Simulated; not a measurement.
# GdAg (Pm-3m): ferro- and antiferromagnetic starts

Geometry: a structure as deposited in COD, repeated to hold the magnetic orders; nothing is relaxed.

Common settings: PBE, 6×8×6 k mesh, Fermi–Dirac smearing of 0.1 eV. PAW means the program on its default frozen-core files; LAPW is all-electron LAPW. Site moments are integrated in spheres about the atoms, whose radii differ between the methods.

The first input and its command:

```yaml
crystal:
  lattice:
    - [0.0, 3.653, 3.653]
    - [3.653, 0.0, 0.0]
    - [0.0, 3.653, -3.653]
  atoms:
    - { symbol: Gd, position: [0.5, 0.5, 0.0], spin: 7.0 }
    - { symbol: Gd, position: [0.0, 0.5, 0.5], spin: 7.0 }
    - { symbol: Ag, position: [0.0, 0.0, 0.0] }
    - { symbol: Ag, position: [0.5, 0.0, 0.5] }
magnetization:
  spin_polarized: true
kpoints:
  mp_grid: { grid: [6, 8, 6] }
scf:
  occupations: { method: fermi_dirac, width: 0.1 }
hamiltonian:
  xc: pbe
  pseudopotentials: { kind: paw }
output:
  forces: true
  stress: true
  eigenvalues: true
  populations: true
```

Command: `dft run input.yaml --threads 2 --pin off --max-ram 6144MiB --backend cpu --events-out ev --progress --plain --runs-dir out`

The input for «start Gd1↑ Gd2↓» by LAPW differs from it in these lines, output keys apart:

```diff
-    - { symbol: Gd, position: [0.0, 0.5, 0.5], spin: 7.0 }
+    - { symbol: Gd, position: [0.0, 0.5, 0.5], spin: -7.0 }
-  pseudopotentials: { kind: paw }
+  pseudopotentials: { kind: all_electron, lapw: { basis_error: 0.0005 } }
```

Energies count from the run that starts all moments parallel. Patterns list the atoms that start with 0.5 μB or more.

```json
{"start": "Gd1↑, Gd2↑", "ΔF PAW (meV/atom)": "0.0", "ΔF LAPW (meV/atom)": "0.0", "largest moment, PAW (μB)": "?", "M, PAW (μB/cell)": "14.32", "order at the end, PAW": "kept", "P, PAW (GPa)": "1.8"}
{"start": "Gd1↑, Gd2↓", "ΔF PAW (meV/atom)": "-8.3", "ΔF LAPW (meV/atom)": "-8.2", "largest moment, PAW (μB)": "?", "M, PAW (μB/cell)": "0.00", "order at the end, PAW": "kept", "P, PAW (GPa)": "1.9"}
{"start": "no spin polarisation", "ΔF PAW (meV/atom)": "+3488.8", "ΔF LAPW (meV/atom)": "–", "largest moment, PAW (μB)": "0.00", "M, PAW (μB/cell)": "0.00", "order at the end, PAW": "–", "P, PAW (GPa)": "2.0"}
```

Problem. Fill in "largest moment, PAW (μB)" for the row "Gd1↑, Gd2↑".

Solution. 6.99.

Problem. Give the missing entry: row "Gd1↑, Gd2↓", column "largest moment, PAW (μB)".

Solution. 7.02.

Problem. Map the PAW energies of the orders that kept their pattern on E = −Σ J s_i s_j over ordered pairs, with couplings only between Gd atoms 3.65 Å apart. What J follows?

Solution. Per Gd atom, ΔE = Σ J·(n_parallel state − n_order), where n is the mean of Σ s_i s_j over a shell: Gd1↑, Gd2↓ has ΔE = -16.6 meV and Δn = 8.0. This gives J(3.65 Å) = -2.07 meV, which fits exactly since there are as many orders as couplings. All other shells are lumped into these numbers, so they are effective couplings.

The lowest of these ends as follows. Site moments (μB): Gd1 7.02, Gd2 -7.02, Ag3 0.00, Ag4 0.00. Cell moment 0.00 μB. Orders of other supercells weren't tried and can lie lower.

Without U a semilocal functional puts the f levels too near the Fermi level, which can change moments and the order of magnetic states; site and cell moments are spin moments. Spin–orbit coupling is left out although heavy atoms are present. With open f shells a run can end in a state that isn't the lowest. None of this fixes the real material's magnetic order: only patterns that fit the cell were computed, at zero temperature, with a functional that can overstate moments.

Timing: 5 timed runs behind this (inputs of 4 atoms) took 7.5 to 76 s of wall time each (median 14 s), on 2 threads of Intel Xeon Platinum 8488C (Sapphire Rapids). The hosts were shared, so the times are rough. The program was a development build.
